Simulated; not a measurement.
## ZrCo₃B₂: frozen-core PAW against all-electron methods

```
CELL_PARAMETERS angstrom
4.86300 0.00000 0.00000
-2.43150 4.21148 0.00000
0.00000 0.00000 3.04300
ATOMIC_POSITIONS crystal
Zr 0.00000 0.00000 0.00000
Co 0.50000 0.00000 0.50000
Co 0.50000 0.50000 0.50000
Co 0.00000 0.50000 0.50000
B 0.33333 0.66667 0.00000
B 0.66667 0.33333 0.00000
```

Atoms are numbered in the order listed.

The cell is COD entry 1510632, as deposited and not checked against the literature; nothing was relaxed.

Methods: DFT, PBE, PAW with the program's default frozen-core files, scalar-relativistic; DFT, PBE, all-electron PAW with datasets made for the crystal, scalar-relativistic; DFT, PBE, all-electron LAPW, scalar-relativistic.

For PAW: a Γ-centred 7×7×10 k mesh, Fermi–Dirac smearing of 0.05 eV, cutoff 420 eV, spin-polarised from start moments Co2 2, Co3 2, Co4 2 μB (the moments died away, and the run ended non-magnetic). The crystal-made all-electron datasets (AE datasets) take a cutoff of 340 eV at this cell. LAPW targets a basis error of 1 meV/atom. The runs share mesh, smearing and spin set-up. Plane-wave (PAW) pressures include the program's estimate of the Pulay term.

Stress and pressure are positive in compression.

Spin–orbit coupling is left out, which moves gradients at and beside heavy atoms by some per cent and at worst by a factor of two.

In a metal, gradients converge slowly with the k mesh: the values move by tens of per cent from one mesh to another, at times in sign, so only the comparison on one mesh counts.

Levels count from the Fermi level.

```csv
quantity,PAW,AE datasets,LAPW
pressure (GPa),-0.97,-1.01,-1.01
stress xx (GPa),-0.88,-0.93,-0.93
stress zz (GPa),-1.15,-1.18,-1.18
highest filled level at K (eV),-0.066,-0.070,-0.070
lowest empty level at K (eV),0.974,0.972,0.972
highest filled level at A (eV),-0.395,-0.392,-0.392
lowest empty level at A (eV),0.481,0.479,0.479
highest filled level at M (eV),-0.124,-0.127,-0.127
lowest empty level at M (eV),0.789,0.788,0.788
field gradient Vzz at Zr1 (10²¹ V/m²),3.57,3.56,–
field gradient Vzz at Co2 (10²¹ V/m²),1.62,1.54,–
field gradient Vzz at B5 (10²¹ V/m²),-0.69,-0.70,–
```

PAW's pressure differs from the LAPW value by +0.04 GPa.

Time and hardware: 3 timed runs behind this (inputs of 6 atoms) took 31 to 73 s of wall time each, on 2 threads (processor not recorded). The program was a development build.
